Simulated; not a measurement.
HfS2 under changes of volume

One of the cells (23.157 Å³/atom); the others are scaled copies at fixed shape and fractional positions:

```xyz
3
Lattice="3.6397 0.0000 0.0000 -1.8198 3.1520 0.0000 0.0000 0.0000 6.0556" Properties=species:S:1:pos:R:3 pbc="T T T"
Hf    0.0000    0.0000    0.0000
S     0.0000    2.1014    1.4294
S     1.8198    1.0507    4.6262
```

The cell is a database's computed one.

```yaml
Program: an electronic-structure code
Functional: LDA
Potentials_or_basis: all-electron LAPW, scalar-relativistic
Cutoff: 234 eV (chosen from the basis error)
Basis_error_allowed: 0.002 eV/atom
k_mesh: 8 × 8 × 5
Occupations: fermi-dirac, width 0.05 eV
Spin: no spin polarisation
```

```tsv
volume (Å³/atom)	energy over the lowest point (meV/atom)	pressure (GPa)	gap on the mesh (eV)	largest force (eV/Å)
21.768	?	?	?	?
22.231	0.00	0.0	1.00	0.303
22.694	3.02	-2.0	1.02	0.039
23.157	11.64	-3.9	1.04	0.206
23.620	25.28	-5.5	1.06	0.434
24.084	43.43	-7.0	1.08	0.646
24.547	65.65	-8.3	1.10	0.844
```

**Question.** What does the run at 21.768 Å³/atom give?

**Answer.** Energy over the lowest point 3.10 meV/atom; pressure 2.2 GPa; gap on the mesh 0.97 eV; largest force 0.588 eV/Å.

Worked out: A Birch-Murnaghan fit of order 3 (a polynomial in V^(-2/3)) to the other rows has its minimum at 22.23 Å³/atom, just outside them, with B0 = V·E''(V) = 103 GPa and B' = 4.1 at fixed shape and positions, which overstates the stiffness. It gives 3.18 meV/atom at 21.768 Å³/atom, against the run's 3.10, and -dE/dV = 2.3 GPa, against 2.2. A straight line through the other rows of the gap, of slope 1.01 eV per unit of ln V, extrapolates to 0.98 eV, against the run's 0.97.

Energies are extrapolated to zero smearing.

Caveats: spin-orbit coupling is left out, which moves the levels of the heavy elements; an odd mesh through Γ misses points on the zone boundary, where band edges often lie.

Run times: 7 timed runs behind this (LDA single point; inputs of 3 atoms) took 3.5 to 3.9 s of wall time each (median 3.7 s), on 2 threads of AMD EPYC 9R45 (Zen 5). Launch command: `dft run input.yaml --threads 2 --pin off --max-ram 6144MiB --backend cpu --events-out ev --progress --plain --runs-dir out`. The hosts were shared with other jobs. The program was a development build.
